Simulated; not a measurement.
All numbers below come from DFT PBE, scalar-relativistic, plane waves, PAW.

Structure of NbB₂:

```
CELL_PARAMETERS angstrom
3.10891 0.00000 0.00000
-1.55445 2.69239 0.00000
0.00000 0.00000 3.32723
ATOMIC_POSITIONS crystal
Nb 0.00000 0.00000 0.00000
B 0.33333 0.66667 0.50000
B 0.66667 0.33333 0.50000
```

Plane waves to 420 eV, a k mesh through Γ of 18×18×14 on the computed 3-atom cell and Gaussian smearing (0.10 eV); no spin polarisation.

Levels along Γ–M–K–Γ–A–L–H–A | L–M | H–K, in eV from the Fermi level, sorted by energy at each point. Points in fractions of the primitive reciprocal vectors: Γ (0.000 0.000 0.000), M (0.500 0.000 0.000), K (0.333 0.333 0.000), A (0.000 0.000 0.500), L (0.500 0.000 0.500), H (0.333 0.333 0.500).
```tsv
point	k (1/Å, with 2π)	band 8	band 9	band 10	band 11	band 12	band 13	band 14
Γ	0.000	-4.25	-3.18	1.22	1.22	3.06	3.06	4.25
-	0.167	-4.17	-3.35	1.16	1.47	2.41	2.55	4.66
-	0.333	-3.97	-3.76	1.02	1.50	1.99	2.06	5.36
-	0.500	-4.14	-3.80	0.83	0.94	1.72	2.54	5.72
-	0.667	-4.14	-3.85	0.63	0.99	1.78	2.50	5.90
-	0.834	-4.18	-4.09	0.46	1.65	2.06	2.13	5.97
-	1.000	-4.33	-4.23	0.34	1.81	2.38	2.58	5.97
M	1.167	-4.42	-4.25	0.30	1.69	2.51	3.10	5.93
-	1.263	-4.94	-3.73	-0.12	2.17	2.36	3.04	6.14
-	1.359	-5.07	-3.14	-0.84	2.00	2.87	3.04	6.67
-	1.456	-4.92	-2.53	-1.55	1.54	2.59	4.00	7.39
-	1.552	-4.71	-2.21	-1.88	1.09	2.22	4.97	8.09
-	1.648	-4.45	-2.81	-1.20	0.67	1.78	5.89	7.82
-	1.744	-4.13	-3.33	-0.51	0.31	1.33	6.68	7.52
K	1.841	-3.76	-3.76	0.02	0.02	1.06	7.20	7.20
-	2.033	-4.38	-2.88	-0.57	-0.34	2.10	6.55	7.07
-	2.225	-4.68	-1.85	-1.57	-0.36	3.04	5.99	6.01
-	2.418	-4.65	-2.48	-0.77	-0.08	2.71	4.75	5.64
-	2.610	-4.36	-3.23	0.19	0.49	1.97	3.51	5.68
-	2.803	-3.89	-3.78	0.84	1.31	1.81	2.40	5.80
-	2.995	-4.13	-3.40	1.14	1.56	2.30	2.41	4.79
Γ	3.188	-4.25	-3.18	1.22	1.22	3.06	3.06	4.25
-	3.323	-4.24	-2.83	0.89	0.89	2.88	2.88	4.27
-	3.458	-4.07	-2.21	0.23	0.23	2.39	2.39	4.26
-	3.592	-3.79	-1.53	-0.43	-0.43	1.69	1.69	4.25
-	3.727	-3.40	-0.99	-0.99	-0.82	0.89	0.89	4.25
-	3.862	-2.92	-1.41	-1.41	-0.14	0.07	0.07	4.24
-	3.997	-2.37	-1.67	-1.67	-0.70	-0.70	0.40	4.24
A	4.132	-1.98	-1.75	-1.75	-1.17	-1.17	0.60	4.23
-	4.299	-2.98	-1.49	-1.03	-0.74	-0.64	0.66	4.67
-	4.465	-3.95	-2.20	-0.64	0.21	0.66	0.84	5.67
-	4.632	-4.75	-2.94	0.00	1.03	1.11	1.96	6.72
-	4.799	-5.39	-3.50	0.83	1.44	1.76	3.16	7.09
-	4.965	-5.85	-3.71	1.74	1.76	2.45	4.12	6.21
-	5.132	-5.80	-3.57	2.00	2.54	3.11	4.73	5.39
L	5.299	-5.77	-3.44	2.09	2.88	3.48	4.94	4.96
-	5.395	-5.72	-3.47	2.09	2.93	3.53	4.95	5.04
-	5.491	-5.57	-3.56	2.10	3.09	3.63	4.94	5.33
-	5.588	-5.34	-3.70	2.12	3.34	3.78	4.92	5.84
-	5.684	-5.05	-3.86	2.14	3.67	3.94	4.87	5.90
-	5.780	-4.75	-4.03	2.15	4.06	4.11	4.79	5.70
-	5.876	-4.48	-4.18	2.16	4.30	4.50	4.67	5.41
H	5.973	-4.31	-4.31	2.17	4.50	4.50	4.97	4.97
-	6.165	-4.43	-4.41	2.11	3.97	3.98	4.88	5.95
-	6.357	-5.05	-4.32	1.83	2.91	3.24	4.82	6.86
-	6.550	-5.65	-3.94	1.25	1.93	2.42	3.83	7.37
-	6.742	-5.07	-3.30	0.36	1.31	1.53	2.46	7.08
-	6.935	-4.23	-2.45	-0.46	0.56	0.92	1.00	6.01
-	7.128	-3.15	-1.59	-0.99	-0.57	-0.46	0.68	4.80
A	7.320	-1.98	-1.75	-1.75	-1.17	-1.17	0.60	4.23
L	7.320	-5.77	-3.44	2.09	2.88	3.48	4.94	4.96
-	7.455	-5.57	-3.51	1.61	2.86	3.91	4.63	4.99
-	7.590	-5.14	-3.71	0.93	2.80	3.89	4.37	5.10
-	7.725	-4.73	-4.02	0.51	2.73	2.96	4.46	5.26
-	7.859	-4.47	-4.40	0.48	2.02	2.65	4.27	5.47
-	7.994	-4.78	-4.39	0.82	1.17	2.58	3.90	5.68
-	8.129	-4.41	-4.40	0.54	1.36	2.53	3.41	5.86
M	8.264	-4.42	-4.25	0.30	1.69	2.51	3.10	5.93
H	8.264	-4.31	-4.31	2.17	4.50	4.50	4.97	4.97
-	8.399	-4.30	-4.30	2.10	4.11	4.11	5.18	5.18
-	8.534	-4.27	-4.27	1.93	3.38	3.38	5.50	5.50
-	8.669	-4.21	-4.21	1.70	2.50	2.50	5.87	5.87
-	8.804	-4.11	-4.11	1.45	1.61	1.61	6.29	6.29
-	8.939	-3.97	-3.97	0.81	0.81	1.24	6.72	6.72
-	9.073	-3.83	-3.83	0.23	0.23	1.11	7.06	7.06
K	9.208	-3.76	-3.76	0.02	0.02	1.06	7.20	7.20
```

Cost: 1 run of about 1.4 core-minutes, on Intel Xeon Processor @ 2.50GHz (Skylake/Cascade Lake) (shared hosts).